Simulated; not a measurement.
AlIr:

```
Ir Al
1.0
     2.99455    0.00000    0.00000
     0.00000    2.99455    0.00000
     0.00000    0.00000    2.99455
Ir Al
1 1
Direct
  0.50000 0.50000 0.50000
  0.00000 0.00000 0.00000
```

The cell comes from a database or a generator and needn't be the stable form of this composition.

| Item | Value |
| --- | --- |
| Program | unnamed code |
| Task | relaxation of cell and atoms |
| Functional | PBEsol |
| Dispersion | D4 |
| Potentials or basis | built-in PAW |
| Cutoff | 420 eV (not typed: the program's choice for these potentials) |
| k mesh | 9 × 9 × 9 |
| Occupations | fermi-dirac, width 0.05 eV |
| Spin | no spin polarisation |

At the start: volume 13.43 Å³/atom.

**Question.** How do energy, volume and symmetry change on relaxing?

**Answer.** It ends after 5 steps and the volume is 13.12 Å³/atom (-2.3 %); space group Pm-3m (No. 221, to 0.05 Å).

Step by step:
```
step  energy change (eV)  largest force (eV/Å)  volume (Å³)
   1              0.0000                0.0000        26.85
   2             -0.0089                0.0000        25.95
   3             -0.0114                0.0000        26.25
   4             -0.0114                0.0000        26.24
   5             -0.0112                0.0000        26.24
```

Final structure:
```
Ir Al
1.0
     2.97149    0.00000    0.00000
     0.00000    2.97149    0.00000
     0.00000    0.00000    2.97149
Ir Al
1 1
Direct
  0.50000 0.50000 0.50000
  0.00000 0.00000 0.00000
```

Caveat: the plane-wave basis is chosen anew once the cell has moved, so the energies of steps on either side of that aren't comparable; pairwise dispersion overbinds metals, which lowers pressure and volume; the PAW data sets come from PBE, with cores solved anew for the run's functional, which leaves a small shift of forces and pressure.

Run time: the PBEsol+D4 cell relaxation behind this (2 atoms in its input) took 3.4 s of wall time on 2 threads of Arm Neoverse V2, with a peak memory of 0.29 GiB. Launch command: `dft run input.yaml --threads 2 --pin off --max-ram 5632MiB --backend cpu --events-out ev --progress --plain --runs-dir out`. The host was shared with other jobs. The program was a development build.
